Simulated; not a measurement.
# Si: strain energy, fitted

Si, Fd-3m, a = 5.434 Å. The program: PBEsol, PAW, 420 eV, Γ-centred 10×10×8 mesh on 4 atoms, Gaussian smearing 0.02 eV; no spin polarisation. Series: equal strain along all axes, cell held, atoms fixed by symmetry; x is the strain in per cent. y is the free energy over the unstrained cell, V0 = 20.055 Å³/atom.

| x (%) | y (meV/atom) |
| --- | --- |
| -6.0 | 231.07 |
| -4.0 | 96.13 |
| -2.0 | 22.48 |
| 0.0 | 0.00 |
| 2.0 | 19.85 |
| 4.0 | 74.31 |
| 6.0 | ? |

Problem. Fit y = c2 x² + c3 x³ to the other rows, turn c2 into a modulus, and predict the missing energy.

Solution. Least squares on the rows shown. y = 5.3433 x² − 0.17788 x³. In eV per unit strain² c2 is 53.43; the stiffness is B for this strain (E = 9/2 B V0 ε², shape held): 2 × 53.43 × 160.2 / (9 × 20.055) = 95 GPa. At x = 6.0 the fit asked for gives 153.94 meV/atom. The run gave 156.64 meV/atom, so the fit is 2.70 meV/atom too low, 1.2 % of the span of the series, against an rms of 0.40 meV/atom on the fitted rows. The row lies outside the fitted range. With a term in x⁴ added, a fit to the same known rows predicts 157.43 meV/atom, so most of the miss is curvature that the known rows already hold.

Run times: 14 of the runs behind this (inputs of 4 atoms) took 3.3 to 10 s of wall time each (median 6.7 s), on one thread of AMD EPYC 7B13 (Zen 3). Launch command: `dft run input.yaml --threads 1 --pin off --max-ram 2560MiB --backend cpu --events-out ev --progress --plain --runs-dir out`. The hosts were shared, so the times are rough. The program was a development build.
